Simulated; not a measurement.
P: frozen-core PAW against all-electron methods

```
P
1.0
     4.27290    0.00000    0.00000
     0.00000    4.27290    0.00000
     0.00000    0.00000    4.37800
P
1
Direct
  0.00000 0.00000 0.00000
```

The cell comes from COD entry 1534547, which wasn't checked; take it as a given geometry.

Methods: DFT, r2SCAN, PAW with the program's default frozen-core files, scalar-relativistic; DFT, r2SCAN, all-electron LAPW, scalar-relativistic.

For PAW: a Γ-centred 10×10×9 k mesh, Fermi–Dirac smearing of 0.08 eV, cutoff 500 eV, no spin polarisation; the PAW files were made with PBE, and the program remakes their frozen cores for this functional. LAPW targets a basis error of 0.25 meV/atom. The runs share mesh, smearing and spin set-up. Plane-wave (PAW) pressures include the program's estimate of the Pulay term.

Stress and pressure are positive in compression.

Levels count from the Fermi level.

| quantity | PAW | LAPW |
| --- | --- | --- |
| pressure (GPa) | -3.91 | -3.91 |
| stress xx (GPa) | -4.07 | -4.06 |
| stress zz (GPa) | -3.60 | -3.60 |
| highest filled level at X (eV) | -0.870 | -0.870 |
| lowest empty level at X (eV) | 0.618 | 0.618 |
| highest filled level at A (eV) | -0.257 | -0.256 |
| lowest empty level at A (eV) | 7.322 | 7.323 |
| highest filled level at Γ (eV) | -9.191 | -9.193 |
| lowest empty level at Γ (eV) | 0.458 | 0.457 |

PAW's pressure differs from the LAPW value by about 0.01 GPa or less.

Cost: of two timed runs behind this, the shorter took 7.3 s of wall time and the longer 13 s, on one thread of Arm Neoverse V1. Launch command: `dft run input.yaml --threads 1 --pin off --max-ram 2048MiB --backend cpu --events-out ev --progress --plain --runs-dir out`. The hosts were shared, so the times are rough. The program was a development build.
